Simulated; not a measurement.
# Te2Pt: a single-point run

The task is a single-point run on Te2Pt. The structure is shown as the input types it.

The COD entry's cell or inner coordinates are ideal or old and differ from later refinements, so a difference from it is no clean test against experiment.

Computed with an electronic-structure code (density functional or hybrid calculation with the settings of its input, plane waves (as first typed), unless a step's input says otherwise).

4 further runs of the same task are left out: 2 for a known fault of the program, 2 that didn't finish.

## 1. The system as given

Symmetry: P-3m1, No. 164, trigonal system. The conventional cell has a = 4.038 Å, b = 4.038 Å, c = 5.311 Å, α = 90.00°, β = 90.00°, γ = 120.00°. Te (site symmetry 3m) has 3 Pt at 2.70 Å as nearest neighbours. Pt (site symmetry -3m) is surrounded by 6 Te at 2.70 Å.

As a file:

```cif
data_structure
_symmetry_space_group_name_H-M 'P 1'
_symmetry_Int_Tables_number 1
_cell_length_a 4.0382
_cell_length_b 4.0382
_cell_length_c 5.3109
_cell_angle_alpha 90.000
_cell_angle_beta 90.000
_cell_angle_gamma 120.000
_cell_volume 75.00
loop_
_atom_site_label
_atom_site_type_symbol
_atom_site_fract_x
_atom_site_fract_y
_atom_site_fract_z
_atom_site_occupancy
Te1 Te 0.33333 0.66667 0.25685 1
Te2 Te 0.66667 0.33333 0.74315 1
Pt1 Pt 0.00000 0.00000 0.00000 1
```

## 2. The run

input.yaml reads:

```yaml
crystal:
  lattice:
    - [4.0381735142, 0.0, 0.0]
    - [-2.0190867571, 3.4971608482, 0.0]
    - [0.0, 0.0, 5.3109405872]
  atoms:
    - { symbol: Te, position: [0.3333333333, 0.6666666667, 0.2568471026] }
    - { symbol: Te, position: [0.6666666667, 0.3333333333, 0.7431528974] }
    - { symbol: Pt, position: [0.0, 0.0, 0.0] }
kpoints:
  mp_grid: { grid: [6, 6, 4] }
hamiltonian:
  xc: pbe
scf:
  occupations: { method: fermi_dirac, width: 0.02 }
  n_extra_bands: 4
  max_iter: 60
output:
  forces: true
  stress: true
  eigenvalues: true
basis:
  ecutrho_ratio: 2
```

Run with:

```bash
$ dft run input.yaml --threads 4 --pin off --max-ram 3686MiB --backend cpu --events-out ev --progress --plain --runs-dir out
```

What happens when this is run?

The run converged and reported no error, with warnings (cutoff below recommended). Its log warns: «basis.ecutrho_ratio = 2 (ecutrho = 840 eV) is below the records' recommended 1680 eV»

In the input, basis.ecutrho_ratio is 2. The grid or cutoff for the density and potential is too coarse for the wavefunction basis: a density holds Fourier components up to twice the waves' wavevector.

The test: delete basis.ecutrho_ratio (the default then holds).

Cost: of two timed runs behind this (inputs of 3 atoms), the shorter took 0.61 s of wall time and the longer 0.68 s, on 4 threads (processor not recorded). Of these: PBE single point, 0.68 s. The program was a development build.
